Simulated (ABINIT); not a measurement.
# Ge (Cmmm) in ABINIT: equation of state

Aim: energy against volume of Ge in PBEsol, for its equilibrium volume and stiffness.

All numbers are computed with ABINIT 10.8.3 (patched build); they aren't measurements. Logs are shortened: lines on timing, memory, paths and dates and some standing lists are left out, and cuts for length are marked. The log counts tension as positive stress, the text compression.

**1. Starting point**

The structure is orthorhombic, space group Cmmm (No. 65). Conventional cell: a = 2.794 Å, b = 5.201 Å, c = 2.698 Å, α = 90.00°, β = 90.00°, γ = 90.00°. Ge (site symmetry mmm) is surrounded by 8 Ge at 2.70 to 2.95 Å.

This isn't the form of Ge at room conditions, which is diamond.

**2. Equation of state, PBEsol**

Input file run.abi:

```
ndtset 7
getwfk -1
scalecart1 3*0.9795861087
scalecart2 3*0.9864848297
scalecart3 3*0.9932883884
scalecart4 3*1.0000000000
scalecart5 3*1.0066227096
scalecart6 3*1.0131594038
scalecart7 3*1.0196128224

pp_dirpath "./"
pseudos "Ge.upf"

acell 3*1.0
rprim
     2.6402289653    -4.9142630227     0.0000000000
     2.6402289653     4.9142630227     0.0000000000
     0.0000000000     0.0000000000     5.0989176110
ntypat 1
znucl 32
natom 1
typat 1
xred
     0.5000000000     0.5000000000     0.0000000000
chkprim 0
chksymtnons 0
tolsym 1.0e-6

ecut 39.0

kptopt 1
ngkpt 11 11 10
nshiftk 1
shiftk 0.0 0.0 0.0

ixc -116133

nband 11
occopt 3
tsmear 0.05 eV

nstep 100
tolvrs 1.0e-10

iomode 3
prtwf 1
prtden 0
prteig 0
prtebands 0
```

Potentials or basis: PseudoDojo NC SR PBEsol v0.4.1 standard.

The run is started by

```console
$ abinit run.abi > log 2>&1
```

run.abo:

```text
.Version 10.8.3 of ABINIT
 DATASET    1 : space group Cm m m (# 65); Bravais oC (1-face-center ortho.)
================================================================================
 Values of the parameters that define the memory need for DATASET  1.
     intxc =       0    ionmov =       0      iscf =       7    lmnmax =       6
     lnmax =       6     mgfft =      32  mpssoang =       3    mqgrid =    3001
     natom =       1  nloc_mem =       1    nspden =       1   nspinor =       1
    nsppol =       1      nsym =       8    n1xccc =    2501    ntypat =       1
    occopt =       3   xclevel =       2
       mpw =        1484          nfft =       30720          nkpt =         216
================================================================================
================================================================================
[... 61 lines left out ...]
 DATASET    7 : space group Cm m m (# 65); Bravais oC (1-face-center ortho.)
================================================================================
 Values of the parameters that define the memory need for DATASET  7.
     intxc =       0    ionmov =       0      iscf =       7    lmnmax =       6
     lnmax =       6     mgfft =      32  mpssoang =       3    mqgrid =    3001
     natom =       1  nloc_mem =       1    nspden =       1   nspinor =       1
    nsppol =       1      nsym =       8    n1xccc =    2501    ntypat =       1
    occopt =       3   xclevel =       2
       mpw =        1654          nfft =       30720          nkpt =         216
================================================================================
================================================================================

--------------------------------------------------------------------------------
------------- Echo of variables that govern the present computation ------------
--------------------------------------------------------------------------------
 -outvars: echo values of preprocessed input variables --------
            acell      1.0000000000E+00  1.0000000000E+00  1.0000000000E+00 Bohr
              amu      7.26100000E+01
          chkprim           0
      chksymtnons           0
             ecut      3.90000000E+01 Hartree
           getwfk          -1
                       outvar_i_n : Printing only first  50 k-points.
              ixc     -116133
           jdtset        1    2    3    4    5    6    7
                       outvar_i_n : Printing only first  50 k-points.
         kptrlatt       11    0    0      0   11    0      0    0   10
          kptrlen1     4.99482886E+01
          kptrlen2     5.03000487E+01
          kptrlen3     5.06469566E+01
          kptrlen4     5.09891761E+01
          kptrlen5     5.13268626E+01
          kptrlen6     5.16601633E+01
          kptrlen7     5.19892178E+01
[... 48 lines left out ...]
            xcart2     2.6045458212E+00 -1.7497970178E-16  0.0000000000E+00
            xcart3     2.6225087739E+00 -1.7312371547E-16  0.0000000000E+00
            xcart4     2.6402289653E+00  0.0000000000E+00  0.0000000000E+00
            xcart5     2.6577144350E+00 -1.0511688848E-16  0.0000000000E+00
            xcart6     2.6749728044E+00  0.0000000000E+00  0.0000000000E+00
            xcart7     2.6920113071E+00  0.0000000000E+00  0.0000000000E+00
             xred      5.0000000000E-01  5.0000000000E-01  0.0000000000E+00
            znucl       32.00000

================================================================================

 chkinp: Checking input parameters for consistency, jdtset=   1.

 chkinp: Checking input parameters for consistency, jdtset=   2.
[... 29 lines left out ...]
 getcut: wavevector=  0.0000  0.0000  0.0000  ngfft=  32  32  30
         ecut(hartree)=     39.000   => boxcut(ratio)=   2.08314

--- Pseudopotential description ------------------------------------------------
- pspini: atom type   1  psp file is ./Ge.upf
12 -116133 2 -1 1560                          pspcod,pspxc,lmax,lloc,mmax
     nproj     2     2     2

   4.32145189E+02                                ecore*ucvol(ha*bohr**3)
--------------------------------------------------------------------------------

================================================================================

--- !BeginCycle
iteration_state: {dtset: 1, }
solver: {iscf: 7, nstep: 100, nline: 4, wfoptalg: 0, }
tolerances: {tolvrs: 1.00E-10, }
...
[... 936 lines left out ...]
-Cartesian components of stress tensor (GPa)         [Pressure= -6.9583E+00 GPa]
- sigma(1 1)=  5.90669577E+00  sigma(3 2)=  0.00000000E+00
- sigma(2 2)=  8.37060591E+00  sigma(3 1)=  0.00000000E+00
- sigma(3 3)=  6.59764865E+00  sigma(2 1)=  0.00000000E+00

== END DATASET(S) ==============================================================
================================================================================

 -outvars: echo values of variables after computation  --------
            acell      1.0000000000E+00  1.0000000000E+00  1.0000000000E+00 Bohr
           etotal1    -8.9194861619E+01
           etotal2    -8.9194802757E+01
           etotal3    -8.9194612693E+01
           etotal4    -8.9194305830E+01
           etotal5    -8.9193895019E+01
           etotal6    -8.9193391871E+01
           etotal7    -8.9192806603E+01
            fcart1    -0.0000000000E+00 -0.0000000000E+00 -0.0000000000E+00
            fcart2    -0.0000000000E+00 -0.0000000000E+00 -0.0000000000E+00
            fcart3    -0.0000000000E+00 -0.0000000000E+00 -0.0000000000E+00
            fcart4    -0.0000000000E+00 -0.0000000000E+00 -0.0000000000E+00
            fcart5    -0.0000000000E+00 -0.0000000000E+00 -0.0000000000E+00
            fcart6    -0.0000000000E+00 -0.0000000000E+00 -0.0000000000E+00
            fcart7    -0.0000000000E+00 -0.0000000000E+00 -0.0000000000E+00
            rprim1     2.5863316182E+00 -4.8139437915E+00  0.0000000000E+00
                       2.5863316182E+00  4.8139437915E+00  0.0000000000E+00
                       0.0000000000E+00  0.0000000000E+00  4.9948288611E+00
[... 24 lines left out ...]
           strten4     9.0587739404E-05  1.9782822601E-04  1.2404170882E-04
                       0.0000000000E+00  0.0000000000E+00  0.0000000000E+00
           strten5     1.3111876633E-04  2.3138772027E-04  1.6092241640E-04
                       0.0000000000E+00  0.0000000000E+00  0.0000000000E+00
           strten6     1.6777486799E-04  2.5997777276E-04  1.9423700949E-04
                       0.0000000000E+00  0.0000000000E+00  0.0000000000E+00
           strten7     2.0076450869E-04  2.8451111218E-04  2.2424951965E-04
                       0.0000000000E+00  0.0000000000E+00  0.0000000000E+00
           xangst1     1.3686277513E+00 -9.3591153551E-17  0.0000000000E+00
           xangst2     1.3782662924E+00 -9.2595270490E-17  0.0000000000E+00
           xangst3     1.3877718776E+00 -9.1613124834E-17  0.0000000000E+00
           xangst4     1.3971489991E+00  0.0000000000E+00  0.0000000000E+00
           xangst5     1.4064019111E+00 -5.5625461828E-17  0.0000000000E+00
           xangst6     1.4155346469E+00  0.0000000000E+00  0.0000000000E+00
           xangst7     1.4245510342E+00  0.0000000000E+00  0.0000000000E+00
             xred      5.0000000000E-01  5.0000000000E-01  0.0000000000E+00
 Calculation completed.
```

Run time: 7.8 min. Hardware: 1 thread of Arm Neoverse V1, shared host; peak memory 0.15 GiB.

Results:

```yaml
Equilibrium_volume: "18.46 Å³/atom (rough: see the caveat)"
Bulk_modulus_at_fixed_shape_and_positions: 76 GPa (rough)
```

Energy against volume, from the lowest point:
```
volume (Å³/atom)  energy (meV/atom)
          18.431               0.00
          18.823               1.60
          19.215               6.77
          19.607              15.12
          19.999              26.30
          20.391              39.99
          20.783              55.92
```

Caveat: pressures at fixed basis lie under the slope of the energies; the minimum lies near or beyond the end of the volumes run; the cell was scaled at fixed shape and fractional positions, which overstates the stiffness of a crystal with free parameters, most of all of layers and chains.
